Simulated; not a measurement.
ScGa3 under strain

Level of theory: DFT PBEsol, scalar-relativistic, plane waves, PAW. Settings: 420 eV cutoff, 14×14×14 k-mesh, Gaussian smearing of 0.10 eV, no spin polarisation.

Reference structure (relaxed):

```
CELL_PARAMETERS angstrom
4.04857 0.00000 0.00000
0.00000 4.04857 0.00000
0.00000 0.00000 4.04857
ATOMIC_POSITIONS crystal
Sc 0.00000 0.00000 0.00000
Ga 0.00000 0.50000 0.50000
Ga 0.50000 0.00000 0.50000
Ga 0.50000 0.50000 0.00000
```

Deformation: all cell vectors scaled alike, the atoms relaxed, all within the symmetry that the strain leaves. Energies are extrapolated to zero smearing. On this cell's mesh the reference holds a stress of up to 0.16 GPa.

```tsv
strain (%)	ΔE (meV/atom)	a (Å)	b (Å)	c (Å)
-3.0	36.7	3.927	3.927	3.927
-2.0	15.3	3.968	3.968	3.968
-1.0	3.4	4.008	4.008	4.008
+0.0	0.0	4.049	4.049	4.049
+1.0	4.2	4.089	4.089	4.089
+2.0	15.4	4.130	4.130	4.130
+3.0	32.9	4.170	4.170	4.170
```

What stiffness (1/V) d²E/dε² at zero strain does a cubic fit over all points give?

A cubic fit gives (1/V) d²E/dε² = 747 GPa at zero strain (nine times the bulk modulus at fixed shape).

Timing: 7 of the runs behind this (PBEsol single point; inputs of 4 atoms) took 13 to 21 s of wall time each (median 18 s), on one thread of Arm Neoverse V1. Launch command: `dft run input.yaml --threads 1 --pin off --max-ram 2560MiB --backend cpu --events-out ev --progress --plain --runs-dir out`. The hosts were shared, and the program was a development build.
